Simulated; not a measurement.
# BeS: relaxation of cell and atoms

Level of theory: DFT, r2SCAN, all-electron LAPW, scalar-relativistic.

Command: `dft run input.yaml --threads 1 --pin off --max-ram 2048MiB --backend cpu --events-out ev --progress --plain --runs-dir out` The run took 14 s on 1 thread of Arm Neoverse V1, with other jobs on the host.

```yaml
crystal:
  lattice:
    - [0.0, 2.4569115543, 2.4569115543]
    - [2.4569115543, 0.0, 2.4569115543]
    - [2.4569115543, 2.4569115543, 0.0]
  atoms:
    - { symbol: Be, position: [0.0, 0.0, 0.0] }
    - { symbol: S, position: [0.25, 0.25, 0.25] }
kpoints:
  mp_grid: { grid: [9, 9, 9] }
scf:
  occupations: { method: fermi_dirac, width: 0.02 }
hamiltonian:
  xc: r2scan
  pseudopotentials: { kind: all_electron, lapw: { basis_error: 0.001 } }
output:
  forces: true
  stress: true
relax:
  f_tol: 0.005
  max_steps: 80
  cell: {}
```

The cell comes from COD entry 9008836, which wasn't checked; take it as a given geometry. It is an old determination, and later ones may differ. The listed cell was then made from it by scaling, straining or moving an atom.

Each frame lists the cell vectors (Å), then Cartesian positions (Å); symmetry keeps all forces zero. Free energies count from the first step, -11271.5845 eV.

The walk took 4 evaluations in all; steps that aren't listed are left out.

Step 1: E = 0.0 meV, P = -2.52 GPa

```
cell 0.0000 2.4569 2.4569 2.4569 0.0000 2.4569 2.4569 2.4569 0.0000
Be    0.0000    0.0000    0.0000
S     1.2285    1.2285    1.2285
```

Step 2: E = -5.5 meV, P = -0.97 GPa

```
cell 0.0000 2.4429 2.4429 2.4429 0.0000 2.4429 2.4429 2.4429 0.0000
Be    0.0000    0.0000    0.0000
S     1.2215    1.2215    1.2215
```

**Question.** How does the relaxation end?

**Answer.** It converges, with a = 4.869 Å, b = 4.869 Å, c = 4.869 Å, α = 90.00°, β = 90.00°, γ = 90.00° (conventional cell, space group F-43m). The last solve (on a basis chosen afresh for the final cell, so its energy is not quite comparable) gives E = -6.4 meV, P = 0.04 GPa:
```
cell 0.0000 2.4344 2.4344 2.4344 0.0000 2.4344 2.4344 2.4344 0.0000
Be    0.0000    0.0000    0.0000
S     1.2172    1.2172    1.2172
```
